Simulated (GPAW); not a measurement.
Crystal: ZrC.

```xyz
4
Lattice="3.3915 0.0000 0.0000 -1.6957 2.9371 0.0000 0.0000 0.0000 5.2901" Properties=species:S:1:pos:R:3 pbc="T T T"
Zr    1.6957    0.9790    3.9675
Zr    0.0000    1.9581    1.3225
C     0.0000    0.0000    2.6450
C     0.0000    0.0000    0.0000
```

The cell comes from a database or a generator and needn't be the stable form of this composition.

- Program: GPAW 26.7.0
- Task: relaxation of cell and atoms
- Functional: PBEsol
- Dispersion: D3(BJ)
- Potentials or basis: PAW data sets generated in the run's folder for this functional
- Cutoff: 800 eV
- Basis: pw
- k mesh: 6 × 6 × 4
- Occupations: fermi-dirac, width 0.05 eV
- Spin: no spin polarisation

At the start: pressure -13.5 GPa; volume 13.17 Å³/atom.

Question: How do energy, volume and symmetry change on relaxing?

Answer: Over 7 steps the energy falls by 35.5 meV/atom and the volume is 12.39 Å³/atom (-6.0 %); space group P6_3/mmc (No. 194, to 0.05 Å).

Step by step:
```
step  energy change (eV)  largest force (eV/Å)  pressure (GPa)  volume (Å³)
   1              0.0000                0.0000          -13.51        52.69
   2             -0.0480                0.0000          -11.20        52.07
   3             -0.1397                0.0000            0.95        49.32
   4             -0.1405                0.0000            0.04        49.50
   5             -0.1408                0.0000           -0.05        49.52
   6             -0.1420                0.0000           -0.35        49.58
   7             -0.1421                0.0000           -0.14        49.54
```

Final structure:
```cif
data_structure
_symmetry_space_group_name_H-M 'P 1'
_symmetry_Int_Tables_number 1
_cell_length_a 3.3082
_cell_length_b 3.3082
_cell_length_c 5.2271
_cell_angle_alpha 90.000
_cell_angle_beta 90.000
_cell_angle_gamma 120.000
_cell_volume 49.54
loop_
_atom_site_label
_atom_site_type_symbol
_atom_site_fract_x
_atom_site_fract_y
_atom_site_fract_z
_atom_site_occupancy
Zr1 Zr 0.66667 0.33333 0.75000 1
Zr2 Zr 0.33333 0.66667 0.25000 1
C1 C 0.00000 0.00000 0.50000 1
C2 C 0.00000 0.00000 0.00000 1
```

Caveat: the real-space grid changes only in steps as the cell moves; pairwise dispersion overbinds metals, which lowers pressure and volume.

Cost: the PBEsol+D3(BJ) cell relaxation behind this (4 atoms in its input) took 2 min of wall time on one thread of Intel Xeon 6975P-C (Granite Rapids). The host was shared, so the time is rough.
